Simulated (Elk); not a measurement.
**MnO under changes of volume**

One of the cells (11.219 Å³/atom); the others are scaled copies at fixed shape and fractional positions:

```
Mn O
1.0
     0.00000    2.23864    2.23864
     2.23864    0.00000    2.23864
     2.23864    2.23864    0.00000
Mn O
1 1
Direct
  0.00000 0.00000 0.00000
  0.50000 0.50000 0.50000
```

The cell is a database's computed one.

| Item | Value |
| --- | --- |
| Program | Elk 11.2.3 (patched build) |
| Functional | PBE |
| Potentials or basis | APW+lo converged |
| rgkmax | 10 |
| k mesh | 10 × 10 × 10 |
| Occupations | fermi-dirac, width 0.05 eV |
| Spin | collinear spin, ferromagnetic start |
| Seed fields in the spheres | [4.0, 0.0] a.u. |

```csv
volume (Å³/atom),energy over the lowest point (meV/atom),moment (μB per cell)
10.339,11.90,4.57
10.559,4.93,4.64
10.779,0.64,4.73
11.219,0.00,4.81
11.439,?,?
11.659,12.59,4.89
```

Task: What does the run at 11.439 Å³/atom give?

Result: Energy over the lowest point 5.14 meV/atom; moment 4.84 μB per cell.

Worked out: A Birch-Murnaghan fit of order 3 (a polynomial in V^(-2/3)) to the other rows has its minimum at 11.02 Å³/atom with B0 = V·E''(V) = 112 GPa (rough, since the energies scatter). It gives 4.59 meV/atom at 11.439 Å³/atom, against the run's 5.14. A parabola through the other rows of the moment, of slope 0.151 μB per Å³/atom there, gives 4.86 μB, against the run's 4.84.

Energies are extrapolated to zero smearing.

Caveats: no other magnetic states were tried; a cell with one magnetic atom can't hold antiferromagnetic order, which such compounds often take.

Time and hardware: 6 timed runs behind this (PBE equation of state; inputs of 2 atoms) needed 80 s to 1.9 min of wall time each (median 95 s), on 4 threads of AMD EPYC 7R43 (Zen 3). Launch command: `OMP_NUM_THREADS=4 elk`. The hosts were shared, so the times are rough.
